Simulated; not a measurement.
Na₁₀SrSn₁₂: gradients before and after relaxing the atoms

Start: a refined structure from the COD.

Space group I-43m (No. 217); a = 11.2176 Å.

| site | Wyckoff | site symmetry | x | y | z |
| --- | --- | --- | --- | --- | --- |
| Na1 | 12d | -4.. | 0.2500 | 0.5000 | 0.0000 |
| Na7 | 8c | .3m | 0.3059 | 0.3059 | 0.3059 |
| Sr | 2a | -43m | 0.0000 | 0.0000 | 0.0000 |
| Sn | 24g | ..m | 0.0911 | 0.0911 | 0.2788 |

One atom of each set is listed; the run and its k-mesh use a cell of 23 atoms with edges of 9.71, 9.71, 9.71 Å.

Computed with an electronic-structure code: DFT, PBE, plane waves and PAW, scalar-relativistic, 420 eV cutoff, Γ-centred 4×4×4 k-points, Fermi–Dirac smearing 0.05 eV.

The largest force at the start is 0.28 eV/Å. Relaxing the ions at fixed cell moves them by 0.043 Å at most (atom 13, Sn) and 0.033 Å rms.

```csv
site,moved (Å),first shell before,first shell after,V_zz before (10²¹ V/m²),η before
Na1,0.000,4 Sn at 3.22 Å,4 Sn at 3.19 Å,0.17,0.00
Na7,0.021,"9 Sn at 3.42–3.53 Å, 1 Sr at 3.77 Å, 6 Na at 4.11 Å","9 Sn at 3.41–3.54 Å, 1 Sr at 3.75 Å, 6 Na at 4.12 Å",-0.16,0.00
Sn,0.043,"3 Sn at 2.89–2.98 Å, 5 Na at 3.22–3.53 Å, 1 Sr at 3.45 Å","3 Sn at 2.93–3.01 Å, 5 Na at 3.19–3.54 Å, 1 Sr at 3.49 Å",-8.40,0.58
```

(1) What are V_zz and η after the relaxation?

## Answers

(1) 

```csv
site,V_zz after,η after,change of V_zz
Na1,0.17,0.00,0.00
Na7,-0.13,0.00,+0.03
Sn,-8.18,0.64,+0.22
```

The largest change of V_zz is on Sn, from -8.40 to -8.18. In per cent, |V_zz| changes by -3 on Sn (all sites that start above 0.5). Sites without a gradient aren't listed.

Without spin–orbit coupling (the program notes it for Sn and Sr) the gradients can shift by some per cent, and by up to a factor of two, as the program warns.
Before: With a gap of 0.8 eV on this mesh, small gradients can still move by 0.1 × 10²¹ V/m² or more as the k-mesh gets denser.
After: With a gap of 0.7 eV on this mesh, small gradients can still move by 0.1 × 10²¹ V/m² or more as the k-mesh gets denser.

Time and hardware: of two timed runs behind this (inputs of 23 atoms), the shorter needed 2.5 min of wall time and the longer 5.1 min, on one thread of Arm Neoverse V2. Launch command: `dft run input.yaml --threads 1 --pin off --max-ram 3072MiB --backend cpu --events-out ev --progress --plain --runs-dir out`. The hosts were shared, so the times are rough. The program was a development build.
